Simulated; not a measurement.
CuPt under changes of volume

One of the cells (13.644 Å³/atom); the others are scaled copies at fixed shape and fractional positions:

```xyz
2
Lattice="1.3623 0.7865 4.2445 -1.3623 0.7865 4.2445 0.0000 -1.5730 4.2445" Properties=species:S:1:pos:R:3 pbc="T T T"
Pt    0.0000    0.0000    6.3667
Cu    0.0000    0.0000    0.0000
```

The cell comes from a database or a generator and needn't be the stable form of this composition.

- Program: an electronic-structure code
- Functional: PBEsol
- Potentials or basis: all-electron LAPW, scalar-relativistic
- Cutoff: 288 eV (chosen from the basis error)
- Basis error allowed: 0.001 eV/atom
- k mesh: 11 × 11 × 11
- Occupations: fermi-dirac, width 0.05 eV
- Spin: no spin polarisation

| volume (Å³/atom) | energy over the lowest point (meV/atom) | pressure (GPa) |
| --- | --- | --- |
| 12.825 | 19.35 | 11.3 |
| 13.098 | 5.10 | 5.6 |
| 13.371 | 0.00 | 0.5 |
| 13.644 | 2.96 | -3.9 |
| 13.916 | 13.01 | -7.8 |
| 14.189 | 29.30 | -11.3 |
| 14.462 | ? | ? |

What does the run at 14.462 Å³/atom give?

Energy over the lowest point 51.09 meV/atom; pressure -14.3 GPa.

Worked out: A Birch-Murnaghan fit of order 3 (a polynomial in V^(-2/3)) to the other rows has its minimum at 13.40 Å³/atom with B0 = V·E''(V) = 229 GPa and B' = 5.2 at fixed shape and positions, which overstates the stiffness. It gives 51.11 meV/atom at 14.462 Å³/atom, against the run's 51.09, and -dE/dV = -14.3 GPa, against -14.3.

Energies are extrapolated to zero smearing.

Cost: 7 timed runs behind this (PBEsol single point; inputs of 2 atoms) needed 92 s to 1.8 min of wall time each (median 1.8 min), on one thread of Arm Neoverse N1. Launch command: `dft run input.yaml --threads 1 --pin off --max-ram 3072MiB --backend cpu --events-out ev --progress --plain --runs-dir out`. The hosts were shared, so the times are rough. The program was a development build.
